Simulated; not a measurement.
**Si: Tl on a Si site**

The calculation used DFT PBE, scalar-relativistic, plane waves, PAW. Settings: 420 eV cutoff, 2×2×2 k-mesh, Gaussian smearing of 0.01 eV, collinear spin in charge 0 alone.

Host crystal, relaxed:

```
CELL_PARAMETERS angstrom
0.00000 2.73505 2.73505
2.73505 0.00000 2.73505
2.73505 2.73505 0.00000
ATOMIC_POSITIONS crystal
Si 0.75000 0.75000 0.75000
Si 0.50000 0.50000 0.50000
```

Supercell of 54 atoms, rows in host cell vectors: 0 0 -3; 0 -3 0; -3 0 0. Atoms relax at the host's cell from a start displaced at random by 0.06 Å near the defect, so other minima may exist. The cell is small, so energies carry finite-size errors of tenths of an eV. The host's Kohn–Sham gap is 0.61 eV. Atoms are taken from and returned to the elements' standard states. Charged cells are corrected for image charges with the computed static dielectric tensor (mean 13.0) and aligned with the host's potential at far atoms (alignment terms reach 0.18 eV; the program doubts the alignment in some charges, where it is up to 0.18 eV). No band-filling term is added, and the Fermi level counts from the host's valence band top.

Spin-orbit coupling is left out, which matters for the bands and energies of heavy elements.

Defect: Tl on a Si site at (0.750, 0.750, 0.750) of the host cell.

What is the formation energy of the neutral defect?

2.16 eV.

Does the neutral defect carry a moment, and how do its surroundings relax?

It changes the cell's moment by 0.25 μB (a fraction, from partly filled bands). The nearest neighbours before are 4 Si at 2.37 Å; after relaxation the atoms near the site are 3 Si at 2.54 Å, 1 Si at 2.56 Å; the largest move is 0.18 Å.

Charges 0, -1 were computed. Which is stable where in the gap?

Among the charges computed the stable one is 0 at the valence band top, changing to -1 at 0.42 eV. In charge 0 the cell has partly filled bands: a level of the defect may be part filled, the carrier may sit in the host's bands, or levels may cross between the k points, so transitions that involve it are doubtful. Levels between neighbouring charges: (0/-1) 0.42 eV.

Cost: 3 runs of about 110 core-minutes in all, on AMD EPYC (Zen 3) (shared hosts).